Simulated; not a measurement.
# Relaxation: AgBiSCl$_{2}$

input.yaml:

```yaml
crystal:
  lattice:
    - [3.963091, 0.0, 0.0]
    - [1.981546, -6.842345, 0.0]
    - [0.0, 0.0, -8.806425]
  atoms:
    - { symbol: Cl, position: [0.34378, 0.31244, 0.43785] }
    - { symbol: Cl, position: [0.65622, 0.68756, 0.93785] }
    - { symbol: Cl, position: [0.65622, 0.68756, 0.56215] }
    - { symbol: Cl, position: [0.34378, 0.31244, 0.06215] }
    - { symbol: Bi, position: [0.29152, 0.41696, 0.75] }
    - { symbol: Bi, position: [0.70848, 0.58304, 0.25] }
    - { symbol: Ag, position: [0.0, 0.0, 0.5] }
    - { symbol: Ag, position: [0.0, 0.0, 0.0] }
    - { symbol: S, position: [0.91903, 0.16194, 0.75] }
    - { symbol: S, position: [0.08097, 0.83806, 0.25] }
  symmetry: { tolerance: 0.0003 }
kpoints:
  mp_grid: { grid: [6, 6, 3], shift: [0, 0, 0] }
magnetization:
  spin_polarized: false
scf:
  occupations: { method: fermi_dirac, width: 0.0216 }
  lower_state_search: "off"
hamiltonian:
  pseudopotentials: { kind: paw }
  xc: pbe
basis:
  ecutwfc: 420
  fft_grid_basis: typed
relax:
  max_steps: 80
  cell: { p_target: 0.0 }
  f_tol: 0.03
output:
  forces: true
  stress: true
  eigenvalues: true
  bader: true
  populations: true
  elf: true
  write_potential: true
  volumetric_format: npy
  dos:
    e_range: [-12, 8]
    de: 0.05
    projected: { site_lists: { Ag: [Ag], Bi: [Bi], Cl: [Cl], S: [S] } }
  write_density: true
checkpoint:
  read: saved_state
```

Launch command:

```bash
dft run input.yaml --threads 2 --pin off --max-ram 3584MiB --backend cpu --events-out ev --progress --plain --runs-dir out
```

Origin of the cell: a database entry, scaled a little.

The saved state is a converged single point of the same cell.

Excerpt of the output:

```
SCF iter   1: F=—  HF=-46102.352471 eV  Δρ=4.25e-4  dr2=4.80e-4
SCF iter   2: F=—  HF=-46102.352770 eV  Δρ=1.96e-4  dr2=7.39e-5
SCF iter   3: F=—  HF=-46102.353121 eV  Δρ=6.49e-5  dr2=1.06e-5
SCF iter   4: F=—  HF=-46102.353138 eV  Δρ=2.23e-5  dr2=1.24e-6
SCF iter   5: F=—  HF=-46102.353139 eV  Δρ=9.21e-6  dr2=1.90e-7
SCF iter   6: F=-46102.353139 eV  HF=-46102.353139 eV  Δρ=2.57e-6  dr2=1.71e-8
relax step   1: F+E_penalty+E_count = -46102.353139 eV  Δ(F+E_penalty+E_count) = +0.000e0 eV  max|allowed force component| = 4.397e-1 eV/Å  Δτ_max = 0.0000 Å  P = +2.244 GPa  Ω = 238.802 Å³ […]
relax step   2: F+E_penalty+E_count = -46102.403725 eV  Δ(F+E_penalty+E_count) = -5.059e-2 eV  max|allowed force component| = 4.694e-1 eV/Å  Δτ_max = 0.0511 Å  P = -1.048 GPa  Ω = 251.839 Å³ […]
relax step   3: F+E_penalty+E_count = -46102.456338 eV  Δ(F+E_penalty+E_count) = -5.261e-2 eV  max|allowed force component| = 3.942e-2 eV/Å  Δτ_max = 0.0517 Å  P = -0.333 GPa  Ω = 251.348 Å³ […]
relax step   4: F+E_penalty+E_count = -46102.464594 eV  Δ(F+E_penalty+E_count) = -8.256e-3 eV  max|allowed force component| = 5.498e-2 eV/Å  Δτ_max = 0.0086 Å  P = +0.040 GPa  Ω = 250.236 Å³ […]
relax step   5: F+E_penalty+E_count = -46102.467389 eV  Δ(F+E_penalty+E_count) = -2.796e-3 eV  max|allowed force component| = 2.781e-2 eV/Å  Δτ_max = 0.0086 Å  P = +0.086 GPa  Ω = 250.732 Å³ […]
relax step   6: F+E_penalty+E_count = -46102.467757 eV  Δ(F+E_penalty+E_count) = -3.676e-4 eV  max|allowed force component| = 1.990e-3 eV/Å  Δτ_max = 0.0072 Å  P = +0.010 GPa  Ω = 251.452 Å³ […]
relax step   7: F+E_penalty+E_count = -46102.469393 eV  Δ(F+E_penalty+E_count) = -1.636e-3 eV  max|allowed force component| = 1.825e-3 eV/Å  Δτ_max = 0.0000 Å  P = +0.006 GPa  Ω = 251.452 Å³  stress off target by 1.05e-2 GPa […]
SCF 7 converged in 7 iterations: F = -46102.469393 eV  dr2 = 1.25e-11
basis re-selected at this cell: Δ(F+E_penalty+E_count) = -1.636e-3 eV, ΔP = -0.004 GPa vs the last step (what re-selecting the basis moved, of the pressure what is left beyond the Pulay corre […]
SCF converged after 7 iterations
Free energy (F): -46102.469393 eV
Harris-Foulkes:  -46102.469393 eV  (|F-HF|=7.28e-12)
Internal energy: -46102.469393 eV  (E = F + TS)
E sigma→0 (E₀):  -46102.469393 eV
Fermi energy:    7.225295 eV
--- Per-component energies (eV) ---
  E_band       = -1106.508413
  E_kinetic    = 2511.028287
  E_local      = -11327.805482  (includes V_loc(G=0)·N_el)
  E_nonlocal   = 1461.202135
  E_hartree    = 4532.258645
  E_xc         = -1292.205793
  E_vxc        = -1416.653114  (∫ρ·V_xc dr)
  E_paw        = -32971.212379  (= ΣΔE_a)
  E_vpaw       = -1398.797466  (= ΣTr[D̂ρ^β])
  E_aug_tail   = 0.000140  (compensation charges beyond the density's cutoff)
  E_ewald      = -9015.734946
  E_smearing   = -0.000000  (= −TS)
  Σ components = -46102.469393   (vs F -46102.469393, Δ=0.00e0)
--- Forces (eV/Å), atoms counted from 1 ---
  atom   1  Cl    -0.000000     0.000847     0.001585
  atom   2  Cl     0.000000    -0.000847     0.001585
  atom   3  Cl     0.000000    -0.000847    -0.001585
  atom   4  Cl    -0.000000     0.000847    -0.001585
  atom   5  Bi     0.000000    -0.001825     0.000000
  atom   6  Bi    -0.000000     0.001825     0.000000
  atom   7  Ag    -0.000000     0.000000     0.000000
  atom   8  Ag    -0.000000    -0.000000     0.000000
  atom   9  S      0.000000    -0.000563     0.000000
  atom  10  S     -0.000000     0.000563     0.000000
  max |Σ_I F_I| component: 4.34e-19 eV/Å
--- Stress (GPa, compression-positive) ---
        0.001720      -0.000000       0.000000
       -0.000000       0.010479       0.000000
        0.000000       0.000000       0.005789
  P = ⅓ Tr σ = 0.0060 GPa (0.060 kbar)
--- Relaxed structure (6 steps of the walk, 6 accepted, 1 SCFs on fresh bases) ---
  F+E_penalty+E_count = -46102.469393 eV   max|allowed force component| = 1.825e-3 eV/Å   (the final SCF, on the basis selected at the relaxed cell)
  cell:  # Å, volume = 251.4523 Å³
    - [4.078244, 1.490e-7, 0.0]
    - [2.039122, -7.096312, 0.0]
    - [0.0, 0.0, -8.688599]
  atoms:
    - { symbol: Cl, position: [0.340532, 0.318936, 0.436997] }
    - { symbol: Cl, position: [0.659468, 0.681064, 0.936997] }
    - { symbol: Cl, position: [0.659468, 0.681064, 0.563003] }
    - { symbol: Cl, position: [0.340532, 0.318936, 0.063003] }
    - { symbol: Bi, position: [0.292286, 0.415428, 0.750000] }
    - { symbol: Bi, position: [0.707714, 0.584572, 0.25] }
    - { symbol: Ag, position: [0.0, 0.0, 0.5] }
    - { symbol: Ag, position: [0.0, 0.0, 0.0] }
    - { symbol: S, position: [0.918325, 0.163350, 0.750000] }
    - { symbol: S, position: [0.081675, 0.836650, 0.25] }
--- Löwdin populations: 10 sites ---
  site symbol       q [e]
     0     Cl      7.4339
     1     Cl      7.4339
     2     Cl      7.4339
     3     Cl      7.4339
     4     Bi     13.9955
     5     Bi     13.9955
     6     Ag     18.4797
     7     Ag     18.4797
     8      S      6.4644
     9      S      6.4644
  spilling = 0.003564 (of n_electrons = 108.000000)
--- Bader charges: 10 sites ---
  site symbol  charge [e]  shift [e]
     0     Cl     -0.6228     0.0000
     1     Cl     -0.6228     0.0000
     2     Cl     -0.6228     0.0000
     3     Cl     -0.6228     0.0000
     4     Bi      1.4789     0.0003
     5     Bi      1.4789     0.0003
     6     Ag      0.4771     0.0024
     7     Ag      0.4771     0.0024
     8      S     -0.7103     0.0027
     9      S     -0.7103     0.0027
  estimated error of the sums over rays = 3.0e-4 e
```

Before:

Space group Cmcm (No. 63); the run's cell has a = 3.963 Å, b = 7.123 Å, c = 8.806 Å, α = 90.00°, β = 90.00°, γ = 73.85°. Shortest distances: Ag–S 2.46 Å, Bi–S 2.64 Å, Bi–Cl 2.84 Å, Ag–Cl 2.97 Å, Cl–Cl 3.31 Å, Cl–S 3.54 Å.

After:

Space group Cmcm (No. 63); the run's cell has a = 4.078 Å, b = 7.383 Å, c = 8.689 Å, α = 90.00°, β = 90.00°, γ = 73.97°. Shortest distances: Ag–S 2.46 Å, Bi–S 2.71 Å, Bi–Cl 2.80 Å, Ag–Cl 3.10 Å, Cl–Cl 3.25 Å, Cl–S 3.57 Å.

```yaml
Free_energy_lowered_by: 11.6 meV/atom
Volume_change: 5.30 %
Final_pressure: 0.01 GPa
Relaxation_steps_listed: 7
Formation_energy_elements_under_the_same_functional_gases_as_molecules_uncorrected: -0.637 eV/atom
```

Caveats: no spin-orbit coupling, though heavy elements are present; the relaxation held the start's symmetry, so the end may be a saddle point.

Time: 2.7 min on 2 threads of Arm Neoverse V1, on a shared host, peak memory 0.75 GiB, from a saved density.
